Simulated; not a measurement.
The system is EuMg2Bi2.

```xyz
5
Lattice="4.7716 0.0000 0.0000 -2.3858 4.1323 0.0000 0.0000 0.0000 7.8365" Properties=species:S:1:pos:R:3 pbc="T T T"
Bi    0.0000    2.7549    5.8780
Bi    2.3858    1.3774    1.9585
Eu    0.0000    0.0000    0.0000
Mg    0.0000    2.7549    2.9183
Mg    2.3858    1.3774    4.9182
```

Base run:

| Property | Result |
| --- | --- |
| Program | unnamed code |
| Functional | r2SCAN |
| Potentials or basis | built-in PAW |
| Cutoff | 500 eV |
| Density cutoff | 2000 eV |
| k mesh | 5 × 5 × 3 |
| Occupations | fermi-dirac, width 0.05 eV |
| Spin | collinear spin, ferromagnetic start |
| Starting moments | [0.0, 0.0, 7.0, 0.0, 0.0] μB |
| Hubbard terms | Eu f U = 4 eV |

Its results: band gap on the k mesh 0.79 eV, indirect (least direct gap 0.87 eV); pressure 0.8 GPa; net moment 7.00 μB per cell; site moments Bi -0.02; Eu +6.98; Mg -0.01 μB; largest force 0.020 eV/Å.

Problem. After a change of settings the same cell gave: band gap on the k mesh 0.88 eV, indirect (least direct gap 0.97 eV); pressure 0.9 GPa; net moment 7.00 μB per cell; site moments Bi -0.02; Eu +6.99; Mg -0.01 μB; largest force 0.034 eV/Å. Which change was it?
A. k mesh from 5 × 5 × 3 to 7 × 7 × 4; hubbard terms from Eu f U = 4 eV to none; hubbard projectors from ortho-atomic (the default) to none
B. functional from r2SCAN to LDA; cutoff from 500 eV to 420 eV; density cutoff from 2000 eV to 1680 eV; hubbard terms from Eu f U = 4 eV to none; hubbard projectors from ortho-atomic (the default) to none
C. hubbard terms from Eu f U = 4 eV to none; hubbard projectors from ortho-atomic (the default) to none
D. hubbard terms from Eu f U = 4 eV to Eu f U = 8 eV

Solution. D.

Caveats: the magnetic or orbital state may not be the lowest; odd divisions of the mesh miss points on the zone boundary, where band edges often lie, so the gap on the mesh can be too wide; spin-orbit coupling is left out, which as a rule narrows the gap of such compounds by several tenths of an eV; the PAW data sets come from PBE, with cores solved anew for the run's functional, which leaves a small shift of forces and pressure; the density of states is complete only up to the lowest level of the last band computed.

Not every run made on this cell is shown here.

Cost: 9 timed runs behind this (inputs of 5 atoms) took 28 to 50 s of wall time each (median 39 s), on 2 threads of various Arm Neoverse and Intel Xeon processors. For example: LDA band structure, 28 s; r2SCAN band structure, 48 s. Launch command: `dft run input.yaml --threads 2 --pin off --max-ram 5632MiB --backend cpu --events-out ev --progress --plain --runs-dir out`. This isn't a like-for-like benchmark. The hosts were shared with other jobs. The program was a development build.
